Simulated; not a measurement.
Runs of the program on NaTiO2. Symmetry: R-3m, No. 166, trigonal system. The conventional cell has a = 3.013 Å, b = 3.013 Å, c = 16.197 Å, α = 90.00°, β = 90.00°, γ = 120.00°. Around Ti (site symmetry -3m) lie 6 O at 2.07 Å. Na (site symmetry -3m) has 6 O at 2.35 Å as nearest neighbours. O (site symmetry 3m) has 3 Ti at 2.07 Å and 3 Na at 2.35 Å as nearest neighbours. The cell comes from a database or a generator and needn't be the stable form of this composition.

```csv
task,level,U,gap on the mesh (eV),pressure (GPa),largest force (eV/Å)
density of states,PBEsol+U,Ti d U = 4 eV,none,-1.1,0.06
density of states,PBEsol+U,Ti d U = 6 eV,none,(a),(b)
band structure,r2SCAN,-,-,-2.4,0.05
density of states,PBEsol,-,none,-3.9,0.03
band structure,PBEsol,-,-,-3.9,0.03
```

Alike in all rows: potentials or basis all-electron LAPW, scalar-relativistic; no spin polarisation; cell as given; k mesh 10 × 10 × 10; cutoff (eV) 339; smearing fermi-dirac 0.05 eV; basis error allowed 0.002 eV/atom.

Task: Fill in the values left out.

Result: (a) 0.9; (b) 0.11.

Caveats: an odd number of electrons without spin polarisation forces a metal; a magnetic or distorted state may lie lower; the density of states is complete only up to the lowest level of the last band computed (some runs); semilocal functionals often make such compounds metallic where correlation or magnetic order opens a gap, which also shifts bond lengths (some runs); U is the effective U less J, on atomic orbitals that reach past the spheres (some runs); U without spin polarisation on a metal has little footing (some runs).

A gap of «none» marks a metal or a gap under the smearing width.

Timing: 5 timed runs behind this (inputs of 4 atoms) took 25 to 36 s of wall time each (median 26 s), on 2 threads of Arm Neoverse V2. Of these: PBEsol band structure, 25 s; r2SCAN band structure, 26 s. Launch command: `dft run input.yaml --threads 2 --pin off --max-ram 8192MiB --backend cpu --events-out ev --progress --plain --runs-dir out`. This isn't a like-for-like benchmark. The hosts were shared, and the program was a development build.
